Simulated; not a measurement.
Crystal: YN.

```xyz
2
Lattice="0.0000 2.4385 2.4385 2.4385 0.0000 2.4385 2.4385 2.4385 0.0000" Properties=species:S:1:pos:R:3 pbc="T T T"
Y     0.0000    0.0000    0.0000
N     2.4385    2.4385    2.4385
```

Program: an electronic-structure code. Alike in all runs: cell as given.

Q: Order these runs on this cell by their pressure, lowest first.
A. level PBE+D3(BJ)+ATM; potentials or basis all-electron LAPW, relativistic spinors; spin non-collinear, ferromagnetic start, SOC; k mesh 7 × 7 × 7; cutoff (eV) 249; smearing cold 0.025 eV; basis error allowed 0.001 eV/atom; mesh quality not flagged
B. level PBEsol; potentials or basis all-electron LAPW, scalar-relativistic; spin off; k mesh 9 × 9 × 9; cutoff (eV) 246; smearing fermi-dirac 0.05 eV; basis error allowed 0.001 eV/atom; mesh quality not flagged
C. level PBE; potentials or basis all-electron LAPW, scalar-relativistic; spin off; k mesh 5 × 5 × 5; cutoff (eV) 216; smearing fermi-dirac 0.03 eV; basis error allowed 0.003 eV/atom; mesh quality coarse
D. level LDA; potentials or basis all-electron LAPW, scalar-relativistic; spin off; k mesh 9 × 9 × 9; cutoff (eV) 245; smearing fermi-dirac 0.05 eV; basis error allowed 0.001 eV/atom; mesh quality not flagged

A: D (-5.9 GPa), B (-2.1 GPa), A (-0.2 GPa), C (3.3 GPa).

Caveats: some runs use coarse meshes.

Not every run made on this cell is shown here.

Timing: 4 timed runs behind this (inputs of 2 atoms) took 0.8 to 44 s of wall time each, on one thread of AMD EPYC 7R43 (Zen 3) or AMD EPYC 9R45 (Zen 5). For example: PBE single point, 0.8 s; PBEsol band structure, 11 s; LDA band structure, 12 s. The times give a sense of scale, and aren't a controlled comparison. The hosts were shared, so the times are rough. The program was a development build.
